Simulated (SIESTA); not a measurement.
Here is a SIESTA 5.4.2 calculation.

SnS.fdf

```
SystemName                      SnS
SystemLabel                     SnS
NumberOfSpecies                 2
NumberOfAtoms                   8
%block ChemicalSpeciesLabel
  1  50 Sn
  2  16 S
%endblock ChemicalSpeciesLabel

LatticeConstant                 1.0 Ang
%block LatticeVectors
    11.2000000000     0.0000000000     0.0000000000
     0.0000000000     3.9870000000     0.0000000000
     0.0000000000     0.0000000000     4.3340000000
%endblock LatticeVectors
AtomicCoordinatesFormat         Fractional
%block AtomicCoordinatesAndAtomicSpecies
     0.8806000000     0.7500000000     0.8802000000  1  Sn
     0.6194000000     0.2500000000     0.3802000000  1  Sn
     0.3806000000     0.7500000000     0.6198000000  1  Sn
     0.1194000000     0.2500000000     0.1198000000  1  Sn
     0.1492000000     0.7500000000     0.5207000000  2  S
     0.3508000000     0.2500000000     0.0207000000  2  S
     0.6492000000     0.7500000000     0.9793000000  2  S
     0.8508000000     0.2500000000     0.4793000000  2  S
%endblock AtomicCoordinatesAndAtomicSpecies

%block kgrid.MonkhorstPack
    3   0   0  0.0
    0   7   0  0.0
    0   0   6  0.0
%endblock kgrid.MonkhorstPack
XC.Functional                   GGA
XC.Authors                      RPBE
PAO.BasisSize                   DZP
PAO.EnergyShift                 0.003 Ry
Mesh.Cutoff                     500 Ry
OccupationFunction              FD
ElectronicTemperature           0.05 eV
MaxSCFIterations                120
SCF.MustConverge                false
SCF.Mixer.Method                Pulay
SCF.Mixer.Weight                0.25
SCF.Mixer.History               8
SCF.DM.Tolerance                5.0e-05
SCF.H.Tolerance                 1.0e-03 eV
WriteForces                     true
Charge.Mulliken                 end
BandLinesScale                  ReciprocalLatticeVectors
%block BandLines
    1    0.000000   0.000000   0.000000  \Gamma
    9    0.000000   0.500000   0.000000  X
    8    0.000000   0.500000   0.500000  S
    9    0.000000   0.000000   0.500000  Y
    8    0.000000   0.000000   0.000000  \Gamma
    3    0.500000   0.000000   0.000000  Z
    9    0.500000   0.500000   0.000000  U
    8    0.500000   0.500000   0.500000  R
    9    0.500000   0.000000   0.500000  T
    8    0.500000   0.000000   0.000000  Z
    1    0.000000   0.000000   0.500000  Y
    3    0.500000   0.000000   0.500000  T
    1    0.500000   0.500000   0.000000  U
    3    0.000000   0.500000   0.000000  X
    1    0.000000   0.500000   0.500000  S
    3    0.500000   0.500000   0.500000  R
%endblock BandLines
%block PAO.Basis
  Sn 4
  n=5 0 2
    6.445 0.000
  n=5 1 2
    8.791 0.000
  n=4 2 2
    3.752 0.000
  n=5 2 1
    8.791
%endblock PAO.Basis
```

Potentials or basis: PseudoDojo 0.4 standard (PBE files), DZP (energy shift 0.003 Ry; two zetas on semicore shells).

Launch:

```console
$ siesta SnS.fdf > SnS.out 2>&1
```

(1) Estimate the band gap along the path.

(2) Predict the band gap on the k mesh.

(3) Estimate the pressure.

Answers

(1) 0.80 eV, indirect (least direct gap 0.98 eV).

(2) 0.97 eV, indirect (least direct gap 1.01 eV).

(3) 5.0 GPa.

Caveat: the potentials were made for another functional, which shifts forces and pressure; spin-orbit coupling is left out, which moves the levels of the heavy elements; the mesh misses the band edges, which the band path finds closer together; the basis of atomic orbitals isn't converged, which shifts pressures, moduli and gaps.

**The experiment to reproduce.**

From “Linear dichroism of the optical properties of SnS and SnSe van der Waals crystals”, 2024, arxiv:2409.17412, for a bulk crystal of SnS at 300 K: band gap 1.09 eV (indirect).

Against the measured gap of SnS, 1.09 eV (indirect; 300 K; “Linear dichroism of the optical properties of SnS and SnSe van der Waals crystals”, 2024, arxiv:2409.17412), the calculated 0.80 eV is off by -0.29 eV. 2 values of this kind are on record (1.09 to 1.16 eV); this one was drawn at random. Spin-orbit coupling on Sn is left out. The value is that of RPBE in an atomic basis (PseudoDojo 0.4 standard (PBE files), DZP (energy shift 0.003 Ry; two zetas on semicore shells)), whose error adds to the functional's,, without temperature or zero-point motion. Semilocal functionals fall short of measured gaps as a rule.

The RPBE band structure behind this (8 atoms in its input) took 75 s of wall time on one thread of AMD EPYC 9R45 (Zen 5). The host was shared, so the time is rough.
